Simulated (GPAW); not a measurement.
# BaO (Fm-3m) in GPAW: settings compared, part 2 of 2

GPAW 26.7.0. The steps go on from the part before.

### Step 3. RPA correlation energy, PBE

This run uses another cell than the first one, of 20.80 Å³/atom, 0.943 times its volume.

Contents of run.py:

```python
import numpy as np
import spglib
from ase import Atoms
from ase.io import read
from ase.units import Bohr, Ha
from gpaw import GPAW, PW
from gpaw.hybrids.energy import non_self_consistent_energy
from gpaw.xc.rpa import RPACorrelation

atoms = read('BaO.cif')
cell, positions, numbers = spglib.find_primitive(
    (atoms.cell[:], atoms.get_scaled_positions(), atoms.numbers), symprec=1e-4)
atoms = Atoms(numbers, cell=cell, scaled_positions=positions, pbc=True)

for x in [1.0]:
    ecuts = np.array([128.0, 160.0, 200])
    a = atoms.copy()
    a.set_cell(atoms.cell * x**(1 / 3), scale_atoms=True)
    calc = GPAW(mode=PW(600),
                xc='PBE',
                kpts={'size': (3, 3, 3), 'gamma': True},
                occupations={'name': 'fermi-dirac', 'width': 0.001},
                nbands=16,
                convergence={'density': 1e-06},
                maxiter=150,
                txt=f'gs-{x:.2f}.txt')
    a.calc = calc
    dft = a.get_potential_energy(force_consistent=True)
    calc.write(f'gs-{x:.2f}.gpw')
    exx = non_self_consistent_energy(calc, 'EXX').sum()
    calc.diagonalize_full_hamiltonian(nbands=int(a.get_volume() / Bohr**3 * (ecuts[-1] / Ha)**1.5 * 2**0.5 / 3 / np.pi**2 * 1.15) + 30)
    calc.write(f'full-{x:.2f}.gpw', mode='all')
    ec = RPACorrelation(f'full-{x:.2f}.gpw', ecut=ecuts, nfrequencies=12, skip_gamma=False, txt=f'rpa-{x:.2f}.txt').calculate()
    slope, ec_inf = np.polyfit(ecuts**-1.5, ec, 1)
    print(f'V = {a.get_volume():.4f} A^3: DFT {dft:.5f}, EXX {exx:.5f}, correlation', *ec.round(5), f'extrapolated {ec_inf:.5f}, total {exx + ec_inf:.5f} eV', flush=True)
```

Contents of BaO.cif:

```cif
data_BaO
_cell_length_a 5.50000000
_cell_length_b 5.50000000
_cell_length_c 5.50000000
_cell_angle_alpha 90.00000000
_cell_angle_beta 90.00000000
_cell_angle_gamma 90.00000000
_space_group_name_H-M_alt 'Fm-3m'
_space_group_name_Hall '-F 4 2 3'
_space_group_IT_number 225
loop_
_space_group_symop_operation_xyz
'x,y,z'
'-x,-y,-z'
'-y,x,z'
'y,-x,-z'
'-x,-y,z'
'x,y,-z'
'y,-x,z'
'-y,x,-z'
'x,-y,-z'
'-x,y,z'
'-y,-x,-z'
'y,x,z'
'-x,y,-z'
'x,-y,z'
'y,x,-z'
'-y,-x,z'
'z,x,y'
'-z,-x,-y'
'z,-y,x'
'-z,y,-x'
'z,-x,-y'
'-z,x,y'
'z,y,-x'
'-z,-y,x'
'-z,x,-y'
'z,-x,y'
'-z,-y,-x'
'z,y,x'
'-z,-x,y'
'z,x,-y'
'-z,y,x'
'z,-y,-x'
'y,z,x'
'-y,-z,-x'
'x,z,-y'
'-x,-z,y'
'-y,z,-x'
'y,-z,x'
'-x,z,y'
'x,-z,-y'
'-y,-z,x'
'y,z,-x'
'-x,-z,-y'
'x,z,y'
'y,-z,-x'
'-y,z,x'
'x,-z,y'
'-x,z,-y'
'x,y+1/2,z+1/2'
'-x,-y+1/2,-z+1/2'
'-y,x+1/2,z+1/2'
'y,-x+1/2,-z+1/2'
[... 63 lines left out ...]
'-z+1/2,y,-x+1/2'
'z+1/2,-x,-y+1/2'
'-z+1/2,x,y+1/2'
'z+1/2,y,-x+1/2'
'-z+1/2,-y,x+1/2'
'-z+1/2,x,-y+1/2'
'z+1/2,-x,y+1/2'
'-z+1/2,-y,-x+1/2'
'z+1/2,y,x+1/2'
'-z+1/2,-x,y+1/2'
'z+1/2,x,-y+1/2'
'-z+1/2,y,x+1/2'
'z+1/2,-y,-x+1/2'
'y+1/2,z,x+1/2'
'-y+1/2,-z,-x+1/2'
'x+1/2,z,-y+1/2'
'-x+1/2,-z,y+1/2'
'-y+1/2,z,-x+1/2'
'y+1/2,-z,x+1/2'
'-x+1/2,z,y+1/2'
'x+1/2,-z,-y+1/2'
'-y+1/2,-z,x+1/2'
'y+1/2,z,-x+1/2'
'-x+1/2,-z,-y+1/2'
'x+1/2,z,y+1/2'
'y+1/2,-z,-x+1/2'
'-y+1/2,z,x+1/2'
'x+1/2,-z,y+1/2'
'-x+1/2,z,-y+1/2'
'x+1/2,y+1/2,z'
'-x+1/2,-y+1/2,-z'
'-y+1/2,x+1/2,z'
'y+1/2,-x+1/2,-z'
'-x+1/2,-y+1/2,z'
'x+1/2,y+1/2,-z'
'y+1/2,-x+1/2,z'
'-y+1/2,x+1/2,-z'
'x+1/2,-y+1/2,-z'
'-x+1/2,y+1/2,z'
'-y+1/2,-x+1/2,-z'
'y+1/2,x+1/2,z'
'-x+1/2,y+1/2,-z'
'x+1/2,-y+1/2,z'
'y+1/2,x+1/2,-z'
'-y+1/2,-x+1/2,z'
'z+1/2,x+1/2,y'
'-z+1/2,-x+1/2,-y'
'z+1/2,-y+1/2,x'
'-z+1/2,y+1/2,-x'
'z+1/2,-x+1/2,-y'
'-z+1/2,x+1/2,y'
'z+1/2,y+1/2,-x'
'-z+1/2,-y+1/2,x'
'-z+1/2,x+1/2,-y'
'z+1/2,-x+1/2,y'
'-z+1/2,-y+1/2,-x'
'z+1/2,y+1/2,x'
'-z+1/2,-x+1/2,y'
'z+1/2,x+1/2,-y'
'-z+1/2,y+1/2,x'
'z+1/2,-y+1/2,-x'
'y+1/2,z+1/2,x'
'-y+1/2,-z+1/2,-x'
'x+1/2,z+1/2,-y'
'-x+1/2,-z+1/2,y'
'-y+1/2,z+1/2,-x'
'y+1/2,-z+1/2,x'
'-x+1/2,z+1/2,y'
'x+1/2,-z+1/2,-y'
'-y+1/2,-z+1/2,x'
'y+1/2,z+1/2,-x'
'-x+1/2,-z+1/2,-y'
'x+1/2,z+1/2,y'
'y+1/2,-z+1/2,-x'
'-y+1/2,z+1/2,x'
'x+1/2,-z+1/2,y'
'-x+1/2,z+1/2,-y'
loop_
_atom_site_label
_atom_site_type_symbol
_atom_site_symmetry_multiplicity
_atom_site_Wyckoff_symbol
_atom_site_fract_x
_atom_site_fract_y
_atom_site_fract_z
_atom_site_occupancy
Ba1 Ba 4 a 0.0000000000 0.0000000000 0.0000000000 1
O1 O 4 b 0.5000000000 0.0000000000 0.0000000000 1
```

Potentials or basis: GPAW PAW data sets (gpaw-data 1.2.1), pw.

The run is started by

```bash
OMP_NUM_THREADS=1 python run.py
```

The program printed:

```text
Using integrator: PointIntegrator
FrequencyDescriptor(from 0.000+0.003j to 0.000+800.000j eV, 12 points)
Nonperiodic BCs:  [False False False]
Using integrator: PointIntegrator
FrequencyDescriptor(from 0.000+0.003j to 0.000+800.000j eV, 12 points)
Nonperiodic BCs:  [False False False]
Integrating chi0 body.

Symmetries of q_c:
    Direct symmetries (Uq -> q): 48
    Indirect symmetries (TUq -> q): 0
In total 48 allowed symmetries.

  ( 1  0  0)  ( 1  0  0)  ( 1  0  0)  ( 1  0  0)  ( 1  0 -1)  ( 1  0 -1)
  ( 1  0 -1)  ( 1 -1  0)  ( 0  1  0)  ( 0  0  1)  ( 1  0  0)  ( 1 -1  0)
  ( 1 -1  0)  ( 1  0 -1)  ( 0  0  1)  ( 0  1  0)  ( 1 -1  0)  ( 1  0  0)

  ( 1  0 -1)  ( 1  0 -1)  ( 1 -1  0)  ( 1 -1  0)  ( 1 -1  0)  ( 1 -1  0)
  ( 0  1 -1)  ( 0  0 -1)  ( 1  0  0)  ( 1  0 -1)  ( 0 -1  1)  ( 0 -1  0)
  ( 0  0 -1)  ( 0  1 -1)  ( 1  0 -1)  ( 1  0  0)  ( 0 -1  0)  ( 0 -1  1)

  ( 0  1  0)  ( 0  1  0)  ( 0  1  0)  ( 0  1  0)  ( 0  1 -1)  ( 0  1 -1)
  ( 1  0  0)  ( 0  1 -1)  ( 0  0  1)  (-1  1  0)  ( 1  0 -1)  ( 0  1  0)
  ( 0  0  1)  (-1  1  0)  ( 1  0  0)  ( 0  1 -1)  ( 0  0 -1)  (-1  1  0)

  ( 0  1 -1)  ( 0  1 -1)  ( 0  0  1)  ( 0  0  1)  ( 0  0  1)  ( 0  0  1)
  ( 0  0 -1)  (-1  1  0)  ( 1  0  0)  ( 0  1  0)  ( 0 -1  1)  (-1  0  1)
  ( 1  0 -1)  ( 0  1  0)  ( 0  1  0)  ( 1  0  0)  (-1  0  1)  ( 0 -1  1)

  ( 0  0 -1)  ( 0  0 -1)  ( 0  0 -1)  ( 0  0 -1)  ( 0 -1  1)  ( 0 -1  1)
  ( 1  0 -1)  ( 0  1 -1)  ( 0 -1  0)  (-1  0  0)  ( 1 -1  0)  ( 0  0  1)
  ( 0  1 -1)  ( 1  0 -1)  (-1  0  0)  ( 0 -1  0)  ( 0 -1  0)  (-1  0  1)

  ( 0 -1  1)  ( 0 -1  1)  ( 0 -1  0)  ( 0 -1  0)  ( 0 -1  0)  ( 0 -1  0)
  ( 0 -1  0)  (-1  0  1)  ( 1 -1  0)  ( 0  0 -1)  ( 0 -1  1)  (-1  0  0)
  ( 1 -1  0)  ( 0  0  1)  ( 0 -1  1)  (-1  0  0)  ( 1 -1  0)  ( 0  0 -1)

  (-1  1  0)  (-1  1  0)  (-1  1  0)  (-1  1  0)  (-1  0  1)  (-1  0  1)
  ( 0  1  0)  ( 0  1 -1)  (-1  0  1)  (-1  0  0)  ( 0  0  1)  ( 0 -1  1)
  ( 0  1 -1)  ( 0  1  0)  (-1  0  0)  (-1  0  1)  ( 0 -1  1)  ( 0  0  1)

  (-1  0  1)  (-1  0  1)  (-1  0  0)  (-1  0  0)  (-1  0  0)  (-1  0  0)
  (-1  1  0)  (-1  0  0)  ( 0  0 -1)  ( 0 -1  0)  (-1  1  0)  (-1  0  1)
  (-1  0  0)  (-1  1  0)  ( 0 -1  0)  ( 0  0 -1)  (-1  0  1)  (-1  1  0)

4 groups of equivalent kpoints. 85.18518518518519% reduction.

Integral kind: hermitian response function
Integrating chi0 head and wings.

Symmetries of q_c:
    Direct symmetries (Uq -> q): 48
    Indirect symmetries (TUq -> q): 0
In total 48 allowed symmetries.
[... 311 lines left out ...]
10 groups of equivalent kpoints. 62.96296296296296% reduction.

Integral kind: hermitian response function
Integrating chi0 body.

Symmetries of q_c:
    Direct symmetries (Uq -> q): 6
    Indirect symmetries (TUq -> q): 0
In total 6 allowed symmetries.

  ( 1  0  0)  ( 1  0  0)  ( 0  1  0)  ( 0  1  0)  ( 0  0  1)  ( 0  0  1)
  ( 0  1  0)  ( 0  0  1)  ( 1  0  0)  ( 0  0  1)  ( 1  0  0)  ( 0  1  0)
  ( 0  0  1)  ( 0  1  0)  ( 0  0  1)  ( 1  0  0)  ( 0  1  0)  ( 1  0  0)

10 groups of equivalent kpoints. 62.96296296296296% reduction.

Integral kind: hermitian response function
Integrating chi0 body.

Symmetries of q_c:
    Direct symmetries (Uq -> q): 6
    Indirect symmetries (TUq -> q): 0
In total 6 allowed symmetries.

  ( 1  0  0)  ( 1  0  0)  ( 0  1  0)  ( 0  1  0)  ( 0  0  1)  ( 0  0  1)
  ( 0  1  0)  ( 0  0  1)  ( 1  0  0)  ( 0  0  1)  ( 1  0  0)  ( 0  1  0)
  ( 0  0  1)  ( 0  1  0)  ( 0  0  1)  ( 1  0  0)  ( 0  1  0)  ( 1  0  0)

10 groups of equivalent kpoints. 62.96296296296296% reduction.

Integral kind: hermitian response function
```

stdout:

```text
IBZ(<points: 4, symmetries: 48>)
Occupied bands: 8
DFT energy: -11.894479202472677 eV
minus DFT-XC energy: 14.955500058677092 eV
Core-core contribution:          -5306.429
Valence-core contribution:         -50.522
Valence-valence contribution:     -179.223
V = 41.5938 A^3: DFT -11.89448, EXX 64.10497, correlation -18.17432 -19.79151 -21.31664 extrapolated -24.50626, total 39.59871 eV
```

The run converged, but some of its settings lie outside the range that counts as converged, so its numbers aren't taken as properties of the crystal.

Results:

```
Free energy                              : -11.8945 eV
Band gap on the k mesh, mean-field level : 2.61 eV, indirect (least direct gap 2.68 eV)
RPA total energy per cell                : 39.599 eV
```

Caveat: the k mesh is coarse (spacing up to 0.66 Å⁻¹), so the values aren't converged; the long-wavelength limit can be off by a per cent or two; the response cutoff is short for absolute correlation energies; spin-orbit coupling is left out, which moves the levels of the heavy elements; an odd mesh through Γ misses points on the zone boundary, where band edges often lie.

### Step 4. G0W0 quasiparticle levels, PBEsol

This run uses another cell than the first one, of 20.80 Å³/atom, 0.943 times its volume.

Contents of run.py:

```python
import json
import numpy as np
from ase import Atoms
from ase.dft.bandgap import bandgap
from ase.io import write
from gpaw import GPAW, PW, setup_paths
from gpaw.response.g0w0 import G0W0

setup_paths.insert(0, '.')

atoms = Atoms(['Ba', 'O'],
              cell=[[0.0, 2.75, 2.75],
                    [2.75, 0.0, 2.75],
                    [2.75, 2.75, 0.0]],
              scaled_positions=[[0.0, 0.0, 0.0],
                                [0.5, 0.5, 0.5]],
              pbc=True)

calc = GPAW(mode=PW(550),
            xc='PBEsol',
            kpts={'size': (4, 4, 4), 'gamma': True},
            occupations={'name': 'fermi-dirac', 'width': 0.05},
            nbands=16,
            convergence={'density': 1e-06},
            maxiter=60,
            txt='gpaw.txt')
atoms.calc = calc
energy = atoms.get_potential_energy()
calc.write('gs.gpw')
write('result.traj', atoms)
print(f'Energy: {energy:.6f} eV')
print('Fermi level:', round(calc.get_fermi_level(), 4), 'eV')
print(f'Gap: {bandgap(calc)[0]:.4f} eV, direct: {bandgap(calc, direct=True)[0]:.4f} eV')

calc.diagonalize_full_hamiltonian(nbands=47)
calc.write('full.gpw', mode='all')

ibz = calc.get_ibz_k_points()
gap, vbm, cbm = bandgap(calc, output=None)
gap, direct, _ = bandgap(calc, direct=True, output=None)
gamma = int(np.abs(ibz).sum(1).argmin())
kpts = sorted({gamma, vbm[1], cbm[1], direct[1]})
gw = G0W0(calc='full.gpw',
          filename='gw',
          ecut=60,
          ecut_extrapolation=True,
          relbands=(-2, 2),
          kpts=kpts,
          integrate_gamma='WS',
          ppa=True)
gw.calculate()
results = {mode: {key: np.asarray(r[key]).tolist() for key in ['f', 'eps', 'vxc', 'exx', 'sigma', 'Z', 'qp', 'sigma_eskn']}
           for mode, r in gw.all_results.items()}
json.dump({'kpts': ibz[kpts].tolist(), 'results': results}, open('gw.json', 'w'))
for mode, r in results.items():
    f, qp = np.array(r['f']), np.array(r['qp'])
    print(mode, 'quasiparticle energies (eV):')
    print(qp.round(3))
    print(mode, 'gap:', round(qp[f < 0.5].min() - qp[f > 0.5].max(), 4), 'eV')
```

Potentials or basis: PAW data sets generated in the run's folder for this functional, pw.

The run is started by

```bash
gpaw-setup -x -f PBEsol Ba O
OMP_NUM_THREADS=1 python run.py
```

gpaw.txt:

```text
__  _  _
 | _ |_)|_||  |
 |__||  | ||/\| - 26.7.0

Input parameters:
  mode=PW(ecut=550.0),
  convergence={'density': 1e-06},
  kpts=MonkhorstPack(size=(4, 4, 4), gamma=True),
  maxiter=60,
  nbands=16,
  occupations=Occupations(name='fermi-dirac', width=0.05),
  xc=XC(name='PBEsol')

Diagonalizing LCAO Hamiltonian
Converting LCAO to pw mode

                O

       Ba

Atoms  # Å, Bohr magnetons
|   | symbol |        x |        y |        z |    initial magnetic moments |
|---|--------|----------|----------|----------|-----------------------------|
| 0 |     Ba | 0.000000 | 0.000000 | 0.000000 | ( 0.0000,  0.0000,  0.0000) |
| 1 |      O | 2.750000 | 2.750000 | 2.750000 | ( 0.0000,  0.0000,  0.0000) |

Unit cell  # Å
| periodic |        x |        y |        z |  lengths |    angles |
[... 185 lines left out ...]
SCF iterations
|iter     | |      energy | eigst |  dens |
|---------|-|-------------|-------|-------|
|iter:   1| |  -14.113264 | +0.24 |       |
|iter:   2| |  -13.590978 | -2.05 | -0.90 |
|iter:   3| |  -12.462316 | -1.45 | -0.97 |
|iter:   4| |  -12.421459 | -2.50 | -1.40 |
|iter:   5| |  -12.415100 | -3.24 | -1.64 |
|iter:   6| |  -12.414456c| -4.39 | -2.40 |
|iter:   7| |  -12.414557c| -4.91 | -2.82 |
|iter:   8| |  -12.414556c| -6.60 | -3.51 |
|iter:   9| |  -12.414556c| -7.46c| -4.15 |
|iter:  10| |  -12.414556c| -8.37c| -5.01 |
|iter:  11| |  -12.414556c| -9.02c| -5.45 |
|iter:  12| |  -12.414556c|-10.29c| -6.63c|

Converged in 12 steps
Energy contributions relative to reference atoms: (reference = -223224.694963)

Energy contributions:
  Kinetic:          12.837343
  Coulomb:         -10.263998
  Zero:              0.055981
  External:          0.000000
  Xc:              -15.043882
  Entropy:          -0.000000
  Spinorbit:         0.000000
  ----------------------------
  Free energy:     -12.414556
  Extrapolated:    -12.414556

dipole moment: (-33.242258, -33.242258, -33.242258)  # |e|*Ang

Fermi level: 8.121
Eigenvalues  # (at kpt = [0.000, 0.000, 0.000])
| band index |      eig [eV] | occ [0-2] |
|------------|---------------|-----------|
|          0 |       -18.601 |     2.000 |
|          1 |        -7.769 |     2.000 |
|          2 |        -3.080 |     2.000 |
|          3 |        -3.080 |     2.000 |
|          4 |        -3.080 |     2.000 |
|          5 |         6.774 |     2.000 |
[... 8 lines left out ...]
|         14 |        16.697 |     0.000 |
|         15 |        25.744 |     0.000 |

Gap: 1.810 eV
Transition (v -> c):
  (s=0, k=5, n=7, [0.50, 0.50, 0.00]) -> (s=0, k=5, n=8, [0.50, 0.50, 0.00])
No difference between direct/indirect transitions
# Writing to gs.gpw (mode='')

Matrix size: 1243x1243
# Writing to full.gpw (mode='all')
```

stdout:

```text
Energy: -12.414556 eV
Fermi level: 8.1212 eV
Gap: 1.8096 eV, direct: 1.8096 eV
IBZ(<points: 8, symmetries: 48>)
Occupied bands: 8
Calculating eigenvalues:
  k-points: 2
  Bands: 6-9 (inclusive)
HSE06-eigenvalue shifts:
  min: -5.110 eV
  ave: -0.048 eV
  max: 5.265 eV
GW quasiparticle energies (eV):
[[[ 6.254  6.254 11.203 12.594]
  [ 6.531  6.758  9.497 14.151]]]
GW gap: 2.739 eV
```

gw.w.txt:

```text
FrequencyGridDescriptor(from 0.000+0.000j to 0.000+27.211j eV, 2 points)
FrequencyGridDescriptor(from 0.000+0.000j to 0.000+27.211j eV, 2 points)

BZ k-points: Symmetries present (total): 48

64 k-points: 4 x 4 x 4 Monkhorst-Pack grid + [1/8,1/8,1/8]
8 k-points in the irreducible part of the Brillouin zone
[... 147 lines left out ...]
   8   0.000  10.686 -11.355  -6.760  -3.982  -0.185   0.844  11.203
   9   0.000  11.846 -11.427  -6.231  -4.308  -0.187   0.843  12.594

k-point 1 (5): (0.500, 0.500, 0.000)                GW
band       f     eps     vxc     exx   sigma  dsigma       Z      qp
                                                                   GW
   6   1.000   7.001 -19.724 -24.668   4.331  -0.304   0.767   6.531
   7   1.000   7.215 -20.132 -24.899   4.176  -0.295   0.772   6.758
   8   0.000   9.024  -9.852  -5.362  -3.932  -0.180   0.847   9.497
   9   0.000  13.236 -13.731  -8.466  -4.159  -0.210   0.827  14.151
```

The run converged, but some of its settings lie outside the range that counts as converged, so its numbers aren't taken as properties of the crystal.

Results:

| Quantity | Value |
| --- | --- |
| Free energy | -12.4146 eV |
| Band gap on the k mesh, mean-field level | 1.81 eV, direct |
| Quasiparticle gap | 2.74 eV |
| Least direct quasiparticle gap | 2.74 eV |

Caveat: the k mesh is coarse (spacing up to 0.49 Å⁻¹), so the values aren't converged; the extrapolation in the response cutoff is poor; the quasiparticle gap is taken among the few k points that were corrected; the long-wavelength limit can be off by a per cent or two; spin-orbit coupling is left out, which moves the levels of the heavy elements.
